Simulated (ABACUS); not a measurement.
Crystal: PbO (Litharge).

```
CELL_PARAMETERS angstrom
3.99000 0.00000 0.00000
0.00000 3.99000 0.00000
0.00000 0.00000 5.01000
ATOMIC_POSITIONS crystal
Pb 0.50000 0.00000 0.76000
Pb 0.00000 0.50000 0.24000
O 0.50000 0.50000 0.00000
O 0.00000 0.00000 0.00000
```

Base run:

* Program: ABACUS 3.10.1
* Functional: PBEsol
* Potentials or basis: SG15 ONCV 1.2 PBE
* Cutoff: 1143 eV
* Density cutoff: 4572 eV
* Basis: plane waves
* k mesh: 7 × 7 × 6
* Occupations: fermi-dirac, width 0.05 eV
* Spin: no spin polarisation

Its results: band gap on the k mesh 1.31 eV, indirect (least direct gap 2.24 eV); pressure -0.6 GPa; largest force 0.266 eV/Å.

Q: The run is repeated on the same cell with these changes: functional from PBEsol to LDA. What comes out?

A: Band gap on the k mesh 1.27 eV, indirect (least direct gap 2.18 eV); pressure -3.1 GPa; largest force 0.470 eV/Å.

LDA binds more tightly than PBEsol, so the same cell stands under less pressure.

Caveats: the potentials were made for another functional, which shifts forces and pressure; spin-orbit coupling is left out, which as a rule narrows the gap of such compounds by several tenths of an eV; an odd mesh through Γ misses points on the zone boundary, where band edges often lie.

Not every run made on this cell is shown here.

Wall-clock times with 4 atoms in the input: LDA single point, 20 s; PBEsol single point, 22 s. They ran on 4 MPI ranks of Intel Xeon 6975P-C (Granite Rapids). The times give a sense of scale, and aren't a controlled comparison. The hosts were shared, so the times are rough.
